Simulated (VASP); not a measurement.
YSb:

```
Sb Y
1.0
     0.00000    3.09500    3.09500
     3.09500    0.00000    3.09500
     3.09500    3.09500    0.00000
Sb Y
1 1
Direct
  0.00000 0.00000 0.00000
  0.50000 0.50000 0.50000
```

Base run:

* Program: VASP 6.6.1
* Functional: RPBE
* Potentials or basis: VASP PAW PBE potentials, release 64 (Sb, Y_sv)
* Cutoff: 520 eV
* k mesh: 8 × 8 × 8
* Occupations: fermi-dirac, width 0.05 eV
* Spin: no spin polarisation

Its results: pressure 2.1 GPa.

Question: The run is repeated on the same cell with these changes: functional from RPBE to PW91. What comes out?

Answer: Pressure 0.5 GPa.

PW91 binds more tightly than RPBE, so the same cell stands under less pressure.

Caveats: the PAW data sets were made with another functional, which shifts forces and pressure a little.

Wall times with 2 atoms in the input: PW91 band structure, 64 s; RPBE band structure, 80 s. They ran on one MPI rank of AMD EPYC 9R45 (Zen 5). This isn't a like-for-like benchmark. The hosts were shared with other jobs.
